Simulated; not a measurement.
KNaSiF₆ — ⁴¹K nuclear quadrupole resonance

Cell: an entry of the Crystallography Open Database (COD), its atoms then relaxed with PBE in this cell.

Space group Pnma (No. 62); a = 9.3246, b = 5.4992, c = 9.7892 Å.

```
site  Wyckoff  site symmetry       x       y       z
   K       4c            .m.  0.5204  0.2500  0.1758
  Na       4c            .m.  0.3726  0.2500  0.5527
  Si       4c            .m.  0.2309  0.2500  0.9210
 F13       8d              1  0.3273  0.4712  0.0037
 F21       8d              1  0.1307  0.0285  0.8458
 F29       4c            .m.  0.1102  0.2500  0.0561
 F33       4c            .m.  0.3499  0.2500  0.7886
```

One atom of each set is listed.

The numbers come from a DFT calculation (PBE, plane waves and PAW, scalar-relativistic, 420 eV cutoff, Γ-centred 3×5×3 k-points, Fermi–Dirac smearing 0.02 eV).

⁴¹K: I = 3/2, Q = 73.40 mb (year-2017 value). Static lattice, zero field.

Problem. At which frequencies do the ⁴¹K NQR lines lie?

Solution. For I = 3/2 there is one line, ν = (|C_Q|/2)(1 + η²/3)^½.

```json
{"site": "K", "atoms": "4", "V_zz (10²¹ V/m²)": "-1.14", "C_Q (MHz)": "-2.02", "η": "0.75", "line frequencies (MHz)": "1.10"}
```

Problem. And for ³⁹K (I = 3/2, Q = 60.30 mb) on K?

Solution. C_Q scales with Q to -1.66 MHz, with lines at 0.902 MHz.

The relaxation (9 steps) took 8.8 min of wall time (8.8 min of CPU time) and 1.3 GiB at its peak, on 1 thread of Arm Neoverse V1 (aarch64; 8 cores open to the job, memory cap 3.0 GiB, no GPU), a shared host with a load of 0.3 a core.
